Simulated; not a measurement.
MnPd (P4/mmm): the held moment from field and pressure

The geometry is a structure as deposited in COD, held fixed and not relaxed.

Settings: PBEsol, 10×10×8 k mesh, Fermi–Dirac smearing of 0.1 eV. PAW means the program on its default frozen-core files. Site moments are integrated in spheres about the atoms.

The input and its command:

```yaml
crystal:
  lattice:
    - [2.877, 0.0, 0.0]
    - [0.0, 2.877, 0.0]
    - [0.0, 0.0, 3.585]
  atoms:
    - { symbol: Mn, position: [0.0, 0.0, 0.0], spin: 4.0 }
    - { symbol: Pd, position: [0.5, 0.5, 0.5] }
magnetization:
  spin_polarized: true
kpoints:
  mp_grid: { grid: [10, 10, 8] }
scf:
  occupations: { method: fermi_dirac, width: 0.1 }
  lower_state_search: "off"
hamiltonian:
  xc: pbesol
  pseudopotentials: { kind: paw }
output:
  forces: true
  stress: true
  eigenvalues: true
  populations: true
  dos: { projected: true, de: 0.1, e_range: [-8, 5] }
  write_density: true
  write_potential: true
  elf: true
  volumetric_format: npy
```

Command: `dft run input.yaml --threads 1 --pin off --max-ram 3072MiB --backend cpu --events-out ev --progress --plain --runs-dir out`

The free run ends with 4.34 μB per cell. Further runs hold the cell's moment M by two Fermi levels; B is half their difference over μB, positive where the field raises M. Some of them:

```csv
M (μB/cell),B (T),ΔF over the free run (meV/cell),pressure (GPa)
1.08,-4392,1007.5,-24.1
3.03,-6556,398.7,-14.4
5.20,17497,414.4,3.1
```

**Question.** Another run of the series gave B (T) = 8414, ΔF over the free run (meV/cell) = 107.3, pressure (GPa) = -1.0. Which moment was held?
A. 5.85
B. 4.77
C. 3.69
D. 2.17

**Answer.** B. M (μB/cell) = 4.77.

**Question.** Another run of the series gave B (T) = -5403, ΔF over the free run (meV/cell) = 696.9, pressure (GPa) = -20.0. Which moment was held?
A. 2.17
B. 3.69
C. 4.77
D. 5.85

**Answer.** A. M (μB/cell) = 2.17.

The whole series:

```
M (μB/cell)  B (T)  ΔF over the free run (meV/cell)  pressure (GPa)
       1.08  -4392                           1007.5           -24.1
       2.17  -5403                            696.9           -20.0
       3.03  -6556                            398.7           -14.4
       3.69  -6059                            150.7            -9.6
       4.77   8414                            107.3            -1.0
       5.20  17497                            414.4             3.1
       5.85  30935                           1323.7            11.2
```

The PAW files were made with PBE; the program remakes their cores once for the run's functional and then keeps them frozen. The runs typed with the search for lower states off end where their start leads. The magnetic state is the one that this cell and start allow. It needn't be the compound's measured order, which may need a larger cell or be absent.

Time and hardware: 8 timed runs behind this (inputs of 2 atoms) needed 6.7 to 13 s of wall time each (median 9.1 s), on one thread of Arm Neoverse V2. The hosts were shared with other jobs. The program was a development build.
